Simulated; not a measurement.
Input and command of a plane-wave DFT calculation:

```yaml
crystal:
  lattice:
    - [9.7911657555, 0.0, 0.0]
    - [0.0, 6.43901036, 0.0]
    - [-2.2774175732, 0.0, 9.6262160343]
  atoms:
    - { symbol: Si, position: [0.75052458, 0.07129218, 0.643908] }
    - { symbol: Si, position: [0.24947542, 0.57129218, 0.856092] }
    - { symbol: Si, position: [0.24947542, 0.92870782, 0.356092] }
    - { symbol: Si, position: [0.75052458, 0.42870782, 0.143908] }
    - { symbol: Cl, position: [0.58880088, 0.92402329, 0.69834476] }
    - { symbol: Cl, position: [0.41119912, 0.42402329, 0.80165524] }
    - { symbol: Cl, position: [0.41119912, 0.07597671, 0.30165524] }
    - { symbol: Cl, position: [0.58880088, 0.57597671, 0.19834476] }
    - { symbol: Cl, position: [0.91908897, 0.06717179, 0.80626487] }
    - { symbol: Cl, position: [0.08091103, 0.56717179, 0.69373513] }
    - { symbol: Cl, position: [0.08091103, 0.93282821, 0.19373513] }
    - { symbol: Cl, position: [0.91908897, 0.43282821, 0.30626487] }
    - { symbol: Cl, position: [0.79800281, 0.92510178, 0.47993664] }
    - { symbol: Cl, position: [0.20199719, 0.42510178, 0.02006336] }
    - { symbol: Cl, position: [0.20199719, 0.07489822, 0.52006336] }
    - { symbol: Cl, position: [0.79800281, 0.57489822, 0.97993664] }
    - { symbol: Cl, position: [0.69486253, 0.36805757, 0.59207285] }
    - { symbol: Cl, position: [0.30513747, 0.86805757, 0.90792715] }
    - { symbol: Cl, position: [0.30513747, 0.63194243, 0.40792715] }
    - { symbol: Cl, position: [0.69486253, 0.13194243, 0.09207285] }
basis:
  ecutwfc: 420
kpoints:
  mp_grid: { grid: [4, 4, 4] }
hamiltonian:
  xc: pbe
scf:
  occupations: { method: gaussian, width: 0.02 }
output:
  forces: true
  stress: true
  eigenvalues: true
relax:
  adjacent_minimum: "off"
  f_tol: 0.01
  max_steps: 80
  cell: { stress_tol: 0.05 }
```

```bash
dft run input.yaml --threads 4 --pin off --max-ram 10240MiB --backend cpu --events-out ev --progress --plain --runs-dir out
```

Processor: Arm Neoverse V2, 4 threads, on a host shared with other jobs.

Q: How long does it run, and how much memory does it take?

A: About 6.8 min on 4 threads of Arm Neoverse V2, on a shared host, peak memory 2.6 GiB. It solves 84 bands at 30 k points (the mesh reduced by the symmetry that the task leaves, which can be less than the crystal's) with about 15783 plane waves (on the last cell), in 85 SCF iterations over 13 ionic steps.
